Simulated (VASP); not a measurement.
Crystal: VSe2.

```
V Se
1.0
     3.35500    0.00000    0.00000
    -1.67750    2.90552    0.00000
     0.00000    0.00000    6.13400
V Se
1 2
Direct
  0.00000 0.00000 0.00000
  0.33333 0.66667 0.25000
  0.66667 0.33333 0.75000
```

```yaml
Program: VASP 6.6.1
Task: relaxation of cell and atoms
Functional: PBEsol
Dispersion: D3(BJ)
Potentials_or_basis: VASP PAW PBE potentials, release 64 (V_sv, Se)
Cutoff: 520 eV
k_mesh: 12 × 12 × 6
Occupations: gaussian, width 0.02 eV
Spin: no spin polarisation
```

At the start: pressure -5.4 GPa; volume 19.93 Å³/atom.

Problem. Where does the relaxation end?

Solution. Over 17 steps the energy falls by 52.9 meV/atom and the volume is 17.42 Å³/atom (-12.6 %); space group P-3m1 (No. 164, to 0.05 Å).

The path:
| step | energy change (eV) | largest force (eV/Å) | pressure (GPa) | volume (Å³) |
| --- | --- | --- | --- | --- |
| 1 | 0.0000 | 0.1617 | -5.35 | 59.79 |
| 2 | -0.0610 | 1.0966 | 4.45 | 54.20 |
| 3 | -0.0791 | 0.7795 | 0.91 | 55.91 |
| 4 | -0.1171 | 0.2019 | -0.08 | 54.95 |
| 5 | -0.1172 | 0.1722 | -0.11 | 54.90 |
| 6 | -0.1262 | 0.1293 | -0.47 | 54.71 |
| 7 | -0.1451 | 0.0030 | -1.37 | 54.11 |
| 8 | -0.1412 | 0.2795 | -2.52 | 52.83 |
| 9 | -0.1509 | 0.0429 | -1.77 | 53.71 |
| 10 | -0.1566 | 0.0694 | -0.52 | 52.94 |
| 11 | -0.1574 | 0.1268 | 0.17 | 52.55 |
| 12 | -0.1582 | 0.0880 | 0.17 | 52.40 |
| 13 | -0.1588 | 0.0304 | 0.21 | 52.18 |
| 14 | -0.1588 | 0.0220 | 0.21 | 52.15 |
| 15 | -0.1588 | 0.0067 | -0.08 | 52.27 |
| 16 | -0.1588 | 0.0008 | 0.02 | 52.24 |
| 17 | -0.1588 | 0.0010 | 0.00 | 52.25 |

Final structure:
```
V Se
1.0
     3.24098    0.00000    0.00000
    -1.62049    2.80677    0.00000
     0.00000    0.00000    5.74332
V Se
1 2
Cartesian
  -1.6205 2.8068 0.0000
  0.0000 1.8712 1.5655
  1.6205 0.9356 4.1778
```

Caveat: the PAW data sets were made with another functional, which shifts forces and pressure a little; the volume moved by -13 % from the deposited cell, more than functionals usually miss; the run has no spin polarisation.

Cost: the PBEsol+D3(BJ) cell relaxation behind this (3 atoms in its input) took 9 min on one MPI rank of Intel Xeon 6975P-C (Granite Rapids). Launch command: `mpirun -np 1 vasp_std > vasp.out`. The host was shared with other jobs.
